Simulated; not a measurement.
The system is FeSb.

```
CELL_PARAMETERS angstrom
4.06000 0.00000 0.00000
-2.03000 3.51606 0.00000
0.00000 0.00000 5.13000
ATOMIC_POSITIONS crystal
Sb 0.66667 0.33333 0.75000
Sb 0.33333 0.66667 0.25000
Fe 0.00000 0.00000 0.50000
Fe 0.00000 0.00000 0.00000
```

```yaml
Program: an electronic-structure code
Task: single point
Functional: PBEsol
Potentials_or_basis: all-electron LAPW, scalar-relativistic
Cutoff: 285 eV (chosen from the basis error)
Basis_error_allowed: 0.001 eV/atom
k_mesh: 8 × 8 × 5
Occupations: fermi-dirac, width 0.05 eV
Spin: collinear spin, ferromagnetic start
Starting_moments: "[0.0, 0.0, 3.0, 3.0] μB"
```

On this cell: pressure -9.1 GPa; largest force under 0.003 eV/Å; net moment 3.00 μB per cell; site moments Sb -0.08; Fe +1.63 μB; band gap on the k mesh none (metal or under the smearing width).

The same run follows on a disturbed copy (atoms moved at random, drawn with an rms of 0.05 Å):

```
CELL_PARAMETERS angstrom
4.06000 0.00000 0.00000
-2.03000 3.51606 0.00000
0.00000 0.00000 5.13000
ATOMIC_POSITIONS crystal
Sb 0.66531 0.32405 0.74813
Sb 0.35125 0.67929 0.24780
Fe 0.00019 0.00581 0.49423
Fe 0.99056 0.99550 0.99529
```

**Question.** What does the disturbed cell give?

**Answer.** The energy (extrapolated to zero smearing) moves by +8.1 meV/atom; pressure -8.9 GPa; largest force 0.562 eV/Å; net moment 2.98 μB per cell; site moments Sb -0.08; Fe +1.63, +1.62 μB; band gap on the k mesh none (metal or under the smearing width).

Forces in eV/Å, atoms in the order of the input:
```
Sb  -0.198  0.244 -0.040
Sb  -0.466 -0.314 -0.018
Fe   0.268 -0.067  0.068
Fe   0.396  0.137 -0.010
```

Stress tensor (GPa, compression positive):
```
 -7.04   0.51  -0.02
  0.51  -9.05  -0.04
 -0.02  -0.04 -10.53
```

Caveats: only a ferromagnetic start was run, and an antiferromagnetic order may lie lower in energy.

Of two timed runs behind this (PBEsol single point; inputs of 4 atoms), the shorter took 44 s of wall time and the longer 7.6 min, on 4 threads of Arm Neoverse N1. Launch command: `dft run input.yaml --threads 4 --pin off --max-ram 12288MiB --backend cpu --events-out ev --progress --plain --runs-dir out`. The hosts were shared, and the program was a development build.
